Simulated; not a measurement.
**InGaN2: equation of state with PBEsol**

Crystal: InGaN2.

```
CELL_PARAMETERS angstrom
3.39929 0.00000 0.00000
-1.69964 2.94387 0.00000
0.00000 0.00000 5.55161
ATOMIC_POSITIONS crystal
In 0.00000 0.00000 0.99840
Ga 0.66667 0.33333 0.49536
N 0.00000 0.00000 0.60222
N 0.66667 0.33333 0.14562
```

The cell comes from a database or a generator and needn't be the stable form of this composition.

```yaml
Program: an electronic-structure code
Task: equation of state
Functional: PBEsol
Potentials_or_basis: all-electron LAPW, scalar-relativistic
Basis_error_allowed: 0.001 eV/atom
k_mesh: 9 × 9 × 5
Occupations: fermi-dirac, width 0.05 eV
Spin: no spin polarisation
```

- Equilibrium volume: 13.40 Å³/atom
- Bulk modulus at fixed shape and positions: 157 GPa
- Pressure derivative of the bulk modulus: 4.7

Energy against volume, from the lowest point:
| volume (Å³/atom) | energy (meV/atom) |
| --- | --- |
| 13.056 | 4.43 |
| 13.333 | 0.00 |
| 13.611 | 1.40 |
| 13.889 | 7.99 |
| 14.167 | 19.19 |
| 14.444 | 34.48 |
| 14.722 | 53.42 |

All runs of the series together: 5 min on 2 threads of Arm Neoverse V2, on a shared host.

Caveat: the cell was scaled at fixed shape and fractional positions, which overstates the stiffness of a crystal with free parameters, most of all of layers and chains.
